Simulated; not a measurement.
# Al2O3 (R3m), zone-centre modes

The calculation used DFT LDA, scalar-relativistic, plane waves, PAW. Settings: plane waves to 420 eV, k-mesh 8×6×8 (Γ-centred), Gaussian smearing 0.05 eV. No spin polarisation.

Zero of the scan (relaxed at this level; this form isn't the usual structure):

```xyz
10
Lattice="-2.9882 0.0000 0.0000 0.0000 5.1757 0.0000 1.4941 -0.8626 -5.7180" Properties=species:S:1:pos:R:3 pbc="T T T"
Al   -1.4941    2.5879   -3.3103
Al    0.0000    0.0000   -3.3103
Al   -1.4941    4.3131   -0.4576
Al    0.0000    1.7252   -0.4576
O    -1.4941    2.5879   -0.4827
O     0.0000    0.0000   -0.4827
O     0.0000    3.4505   -4.2675
O    -1.4941    0.8626   -4.2675
O    -1.4941    4.3131   -2.3976
O     0.0000    1.7252   -2.3976
```

Harmonic modes by finite displacements of 0.02 Å, without the LO–TO term. The cell doubles the primitive one, so its zone centre also holds the primitive cell's point q = (0, 0, 1/2).

Q: At this geometry, is the structure stable against these modes?

A: Yes: no mode is imaginary beyond 10 cm⁻¹, and only the three translations lie near zero.

Q: List the wavenumbers in cm⁻¹.

A: 0, 0, 0, 207, 231, 231, 252, 297, 299, 300, 316, 411, 419, 419, 430, 431, 444, 447, 481, 494, 538, 605, 638, 688, 699, 711, 835, 863, 863, 864.

Time and hardware: a run of the LDA phonon calculation behind this took 3.8 min of wall time on 2 threads of virtual AMD Turin (Zen 5), with a peak memory of 0.82 GiB. Command: `dft run input.yaml --threads 2 --pin off --max-ram 5120MiB --backend cpu --events-out ev --progress --plain --runs-dir out`. The host was shared with other jobs. The program was a development build.
